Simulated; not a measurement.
**YVO4 (I4_1/amd): compression over a wide range**

The task here is to estimate one member of a computed series from the others.

Method: DFT PBE, scalar-relativistic, plane waves, PAW.

## The system as given

It takes space group I4_1/amd (No. 141, tetragonal). Conventional cell: a = 7.190 Å, b = 7.190 Å, c = 6.313 Å, α = 90.00°, β = 90.00°, γ = 90.00°. Y (site symmetry -4m2) has 8 O at 2.32 to 2.45 Å as nearest neighbours. V (site symmetry -4m2) has 4 O at 1.72 Å as nearest neighbours. O (site symmetry m) is surrounded by 1 V at 1.72 Å and 2 Y at 2.32 to 2.45 Å.

Structure file:

```cif
data_structure
_symmetry_space_group_name_H-M 'P 1'
_symmetry_Int_Tables_number 1
_cell_length_a 5.9840
_cell_length_b 5.9840
_cell_length_c 5.9840
_cell_angle_alpha 106.155
_cell_angle_beta 106.155
_cell_angle_gamma 116.330
_cell_volume 163.15
loop_
_atom_site_label
_atom_site_type_symbol
_atom_site_fract_x
_atom_site_fract_y
_atom_site_fract_z
_atom_site_occupancy
Y1 Y 0.00000 0.00000 0.00000 1
Y2 Y 0.75000 0.25000 0.50000 1
V1 V 0.50000 0.50000 0.00000 1
V2 V 0.25000 0.75000 0.50000 1
O1 O 0.51015 0.32616 0.18399 1
O2 O 0.07616 0.39217 0.31601 1
O3 O 0.14217 0.32616 0.81601 1
O4 O 0.07616 0.76015 0.68399 1
O5 O 0.23985 0.92384 0.31601 1
O6 O 0.67384 0.48985 0.81601 1
O7 O 0.60783 0.92384 0.68399 1
O8 O 0.67384 0.85783 0.18399 1
```

This cell comes from an earlier session at PBE: 13.596 Å³/atom at 0.03 GPa, on a 6×6×6 mesh.

Set-up of the first run:

Contents of input.yaml:

```yaml
crystal:
  lattice:
    - [-3.546200924, 3.546200924, 3.1137412215]
    - [3.546200924, -3.546200924, 3.1137412215]
    - [3.546200924, 3.546200924, -3.1137412215]
  atoms:
    - { symbol: "Y", position: [0.0, 0.0, 0.0] }
    - { symbol: "Y", position: [0.75, 0.25, 0.5] }
    - { symbol: V, position: [0.5, 0.5, 0.0] }
    - { symbol: V, position: [0.25, 0.75, 0.5] }
    - { symbol: O, position: [0.5101548919, 0.326160924, 0.1839939679] }
    - { symbol: O, position: [0.076160924, 0.3921669561, 0.3160060321] }
    - { symbol: O, position: [0.1421669561, 0.326160924, 0.8160060321] }
    - { symbol: O, position: [0.076160924, 0.7601548919, 0.6839939679] }
    - { symbol: O, position: [0.2398451081, 0.923839076, 0.3160060321] }
    - { symbol: O, position: [0.673839076, 0.4898451081, 0.8160060321] }
    - { symbol: O, position: [0.6078330439, 0.923839076, 0.6839939679] }
    - { symbol: O, position: [0.673839076, 0.8578330439, 0.1839939679] }
basis:
  ecutwfc: 420
  ecutrho_ratio: 4
kpoints:
  mp_grid: { grid: [6, 6, 6] }
hamiltonian:
  xc: pbe
scf:
  occupations: { method: gaussian, width: 0.05 }
output:
  forces: true
  stress: true
  eigenvalues: true
relax:
  f_tol: 0.01
  max_steps: 40
  cell: { stress_tol: 0.1, fix: [volume] }
```

Started as:

```
dft run input.yaml --threads 4 --pin off --max-ram 10240MiB --backend cpu --events-out ev --progress --plain --runs-dir out
```

Steps of the session up to this table: Volume × 0.96; Volume × 1.04; Volume × 0.92; Volume × 0.88; Volume × 0.84; Volume × 0.8.

One of the session's tables, all rows but one given; the rest of the session is left out.

| volume (Å³/atom) | energy above the lowest (meV/atom) | pressure (GPa) | gap on the mesh (eV) |
| --- | --- | --- | --- |
| 10.877 | 329.0 | 47.9 | 3.17 |
| 11.421 | 191.8 | 33.4 | 3.12 |
| 11.965 | 98.5 | 22.0 | 3.05 |
| 12.508 | 40.0 | 12.8 | 2.99 |
| 13.052 | ? | ? | ? |
| 13.596 | 0.0 | 0.0 | 2.90 |
| 14.140 | 7.5 | -4.3 | 2.88 |

Q: Estimate the row for volume (Å³/atom) = 13.052 from the others.

Worked estimate for «energy above the lowest (meV/atom)». A straight line through the neighbours (12.508, 40.0) and (13.596, 0.0) gives 40.0 + (0.0 − 40.0) × (13.052 − 12.508) / (13.596 − 12.508) = 20.0; a parabola fitted to 4 rows on both sides gives 9.0.

The run gave: energy above the lowest (meV/atom): 9.2; pressure (GPa): 5.7; gap on the mesh (eV): 2.94. In «energy above the lowest (meV/atom)» the line misses by +10.8 and the parabola by -0.2.

To keep in mind: Other structures may be lower in enthalpy at these pressures.

Wall-clock times with 12 atoms in the input, where recorded: PBE fixed-volume relaxation (6 runs), 20 to 37 s each; PBE cell relaxation, 49 s. They ran on 4 threads of Arm Neoverse V1. Each time covers all that its run computed. The hosts were shared, and the program was a development build.
